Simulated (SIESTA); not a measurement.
Crystal: HoBi.

```
Bi Ho
1.0
     3.88302    0.00000    0.00000
     0.00000    3.88302    0.00000
     0.00000    0.00000    3.88302
Bi Ho
1 1
Direct
  0.50000 0.50000 0.50000
  0.00000 0.00000 0.00000
```

Measurements of this composition are mostly on another form, of space group No. 225.

```yaml
Program: SIESTA 5.4.2
Task: single point
Functional: PBE
Potentials_or_basis: PseudoDojo 0.4 standard with PseudoDojo 3+ lanthanides (4f in the core) (PBE files)
Basis: DZP (energy shift 0.002 Ry)
Grid_cutoff: 800 Ry
Energy_shift: 0.002 Ry
k_mesh: 7 × 7 × 7
Occupations: fermi-dirac, width 0.05 eV
Spin: collinear spin, ferromagnetic start
Starting_moments: "[0.0, 4.0] μB"
```

On this cell: pressure 0.0 GPa; largest force zero by symmetry; net moment 0.00 μB per cell; band gap on the k mesh none (metal or under the smearing width).

The same run follows on a disturbed copy (atoms moved at random, drawn with an rms of 0.05 Å):

```
Bi Ho
1.0
     3.88302    0.00000    0.00000
     0.00000    3.88302    0.00000
     0.00000    0.00000    3.88302
Bi Ho
1 1
Direct
  0.49591 0.50246 0.49457
  0.99923 0.99640 0.01730
```

**Question.** What does the disturbed cell give?

**Answer.** The energy (extrapolated to zero smearing) moves by +3.1 meV/atom; pressure 0.2 GPa; largest force 0.162 eV/Å; net moment 0.00 μB per cell; band gap on the k mesh none (metal or under the smearing width).

Forces in eV/Å, atoms in the order of the input:
```
Bi   0.019 -0.035  0.157
Ho  -0.019  0.035 -0.157
```

Caveats: the magnetic or orbital state may not be the lowest; semicore shells carry a single zeta, which can move pressures by several GPa and volumes by a few percent; spin-orbit coupling is left out, which moves the levels of the heavy elements; the 4f electrons are frozen in the core as for a trivalent ion, so they carry no moment and show no levels; the basis of atomic orbitals isn't converged, which shifts pressures, moduli and gaps.

Of two timed runs behind this (PBE single point; inputs of 2 atoms), the shorter needed 4 min of wall time and the longer 4.3 min, on one thread of Intel Xeon Platinum 8488C (Sapphire Rapids). Launch command of the longer: `siesta < HoBi.fdf > HoBi.out 2>&1`. The hosts were shared with other jobs.
